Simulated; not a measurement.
Run this with the program through its Python package and show what comes out.

Script `eual2ga2_plan.py`:
```python
"""What the engine would do for EuAl2Ga2, without solving."""

import dft as az

lattice = az.Lattice.of(
    (-2.136152, 2.136152, 5.480606),
    (2.136152, -2.136152, 5.480606),
    (2.136152, 2.136152, -5.480606),
)
sites = [
    ("Eu", (0.0, 0.0, 0.0)),
    ("Al", (0.75, 0.25, 0.5)),
    ("Al", (0.25, 0.75, 0.5)),
    ("Ga", (0.614122, 0.614122, 0.0)),
    ("Ga", (0.385878, 0.385878, 0.0)),
]
cell = az.Crystal(lattice=lattice)
for symbol, position in sites:
    cell = cell.atom(symbol, position)
cell = cell.moments(Eu=7)

model = (
    cell.calculation()
    .kpoints(8)
    .occupations("fermi_dirac", width=0.1)
    .pseudopotentials("paw")
    .functional("pbesol")
    .spin("collinear")
)
session = model.session()
print("features:", ", ".join(session.active_features))
print("SCF threshold (eV):", session.dr2_threshold)
planned = session.plan(dry_run=True)
told = planned.describe()
for name in ("ecut_ev", "ecutrho_ev", "n_bands", "nominal_top_band", "n_pw_range", "fft_dense", "fft_smooth", "n_sym_ops", "cell_volume_ang3"):
    print(f"{name:18s} {told[name]}")
print("irreducible k-points and weights")
for k, weight in zip(told.kpoints_frac, told.kweights):
    print(f"  {k[0]:8.4f} {k[1]:8.4f} {k[2]:8.4f}  {weight:.5f}")
```

Running `python eual2ga2_plan.py` prints:
```text
DeckWarning: basis.ecutwfc = 420 eV, auto-derived from the records' recommended cutoffs: set by Eu (normal level)
features: AnyPaw, Paw, PbeFamilyXc, FractionalOccupations, CollinearSpin
SCF threshold (eV): 1e-07
ecut_ev            420.0
ecutrho_ev         1680.0
n_bands            34
nominal_top_band   25
n_pw_range         [1922, 1975]
fft_dense          [30, 30, 45]
fft_smooth         [30, 30, 45]
n_sym_ops          16
cell_volume_ang3   100.03520751128954
irreducible k-points and weights
    0.0000   0.0000   0.0000  0.00195
    0.0000   0.0000   0.1250  0.00781
    0.0000   0.0000   0.2500  0.00781
    0.0000   0.0000   0.3750  0.00781
    0.0000   0.0000  -0.5000  0.00391
    0.0000   0.1250   0.0000  0.01562
    0.0000   0.1250   0.1250  0.03125
    0.0000   0.1250   0.2500  0.03125
    0.0000   0.1250   0.3750  0.03125
    0.0000   0.2500   0.0000  0.01562
    0.0000   0.2500   0.1250  0.03125
    0.0000   0.2500   0.2500  0.03125
    0.0000   0.2500   0.3750  0.01562
    0.0000   0.2500  -0.1250  0.01562
    0.0000   0.3750   0.0000  0.01562
    0.0000   0.3750   0.1250  0.03125
    0.0000   0.3750   0.2500  0.03125
    0.0000   0.3750  -0.2500  0.03125
    0.0000  -0.5000   0.0000  0.00781
    0.0000  -0.5000   0.1250  0.03125
    0.0000  -0.5000   0.2500  0.01562
    0.1250   0.1250   0.1250  0.01562
    0.1250   0.1250   0.2500  0.01562
    0.1250   0.1250   0.3750  0.00781
    0.1250   0.1250  -0.1250  0.00391
    0.1250   0.2500   0.1250  0.03125
    0.1250   0.2500   0.2500  0.03125
    0.1250   0.2500  -0.2500  0.01562
    0.1250   0.3750   0.1250  0.01562
    0.1250   0.3750   0.2500  0.01562
    0.1250   0.3750  -0.3750  0.01562
    0.1250   0.3750  -0.2500  0.01562
    0.1250  -0.5000  -0.5000  0.01562
    0.1250  -0.5000  -0.3750  0.03125
    0.1250  -0.3750   0.3750  0.01562
    0.1250  -0.3750  -0.5000  0.03125
    0.1250  -0.3750  -0.3750  0.01562
    0.1250  -0.2500   0.2500  0.01562
    0.1250  -0.2500   0.3750  0.03125
    0.1250  -0.2500  -0.5000  0.03125
    0.1250  -0.1250   0.1250  0.00781
    0.1250  -0.1250   0.2500  0.01562
    0.1250  -0.1250   0.3750  0.01562
    0.1250  -0.1250  -0.5000  0.00781
    0.2500   0.2500   0.2500  0.00391
    0.2500   0.2500  -0.2500  0.00391
    0.2500   0.3750  -0.3750  0.01562
    0.2500  -0.5000  -0.5000  0.01562
    0.2500  -0.5000  -0.3750  0.01562
    0.2500  -0.3750   0.3750  0.01562
    0.2500  -0.3750  -0.5000  0.03125
    0.2500  -0.2500   0.2500  0.00781
    0.2500  -0.2500   0.3750  0.01562
    0.2500  -0.2500  -0.5000  0.00781
    0.3750   0.3750  -0.3750  0.00391
    0.3750  -0.5000  -0.5000  0.01562
    0.3750  -0.3750   0.3750  0.00781
    0.3750  -0.3750  -0.5000  0.00781
   -0.5000  -0.5000  -0.5000  0.00195
```
(Warnings from the package without file and line.)

The structure comes from a database and needn't be a stable phase.

Run time: the run behind this (5 atoms in its input) took 1.5 s of wall time on one thread of Arm Neoverse N1. The host was shared, so the time is rough. The program was a development build.
